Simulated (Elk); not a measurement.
Core levels of ScRu

```
Sc Ru
1.0
     3.20300    0.00000    0.00000
     0.00000    3.20300    0.00000
     0.00000    0.00000    3.20300
Sc Ru
1 1
Direct
  0.50000 0.50000 0.50000
  0.00000 0.00000 0.00000
```

Atom numbers follow the list: Sc1, Ru2.

The geometry is COD entry 1523180, unchecked; take it as a test cell.

Spin polarisation is left out, and whether a magnetic state lies lower isn't shown here.

Level of theory: DFT, PBE, all-electron APW+lo, Dirac cores, scalar-relativistic bands in Elk 11.2.3 with local patches.

Sampling and basis: a Γ-centred 9×9×9 k mesh, Fermi–Dirac smearing of 0.0816 eV, R·Kmax = 8 on the mean sphere radius, lmax = 10, no spin polarisation; no run of a second program bears this one out, and levels, gaps and moments can depend on Elk's basis and start.

Levels are Kohn–Sham eigenvalues in eV below the Fermi level. Cores are solved by the Dirac equation on point nuclei, without Breit or QED terms; the bands are scalar-relativistic. These are initial-state values: measured binding energies are usually larger (except deep s levels of the heaviest atoms), while splittings and shifts carry over better.

Sc1 (sphere radius 2.32 bohr, 19.15 e inside): 1s 4389.7, 2s 467.44, 2p1/2 384.45, 2p3/2 379.81
Ru2 (sphere radius 2.51 bohr, 42.76 e inside): 1s 21922.0, 2s 3147.5, 2p1/2 2907.9, 2p3/2 2777.0, 3s 550.54, 3p1/2 457.62, 3p3/2 435.40, 3d3/2 270.98, 3d5/2 266.65

Q: What are the spin–orbit splittings of the core shells of Ru2?

A: 2p 130.9 eV, 3p 22.2 eV, 3d 4.3 eV.

Shifts from these values (positive: deeper below the Fermi level) under changes of the run:

| change | Sc1 1s (eV) | Sc1 2p3/2 (eV) | Ru2 1s (eV) | Ru2 3d5/2 (eV) |
| --- | --- | --- | --- | --- |
| volume scaled by 0.95 | -0.23 | -0.24 | -0.02 | -0.01 |
| functional PBEsol | ? | ? | -13.07 | +0.02 |
| volume scaled by 1.05 | +0.23 | +0.23 | +0.02 | +0.01 |

Q: What belongs in the row "functional PBEsol", column "Sc1 2p3/2 (eV)"?

A: -0.36.

Q: What belongs in the row "functional PBEsol", column "Sc1 1s (eV)"?

A: -5.72.

Timing: 4 timed runs behind this (inputs of 2 atoms) needed 18 to 33 s of wall time each, on one thread of Intel Xeon Platinum 8375C (Ice Lake), where recorded. Some hosts were shared with other jobs, which can slow a run.
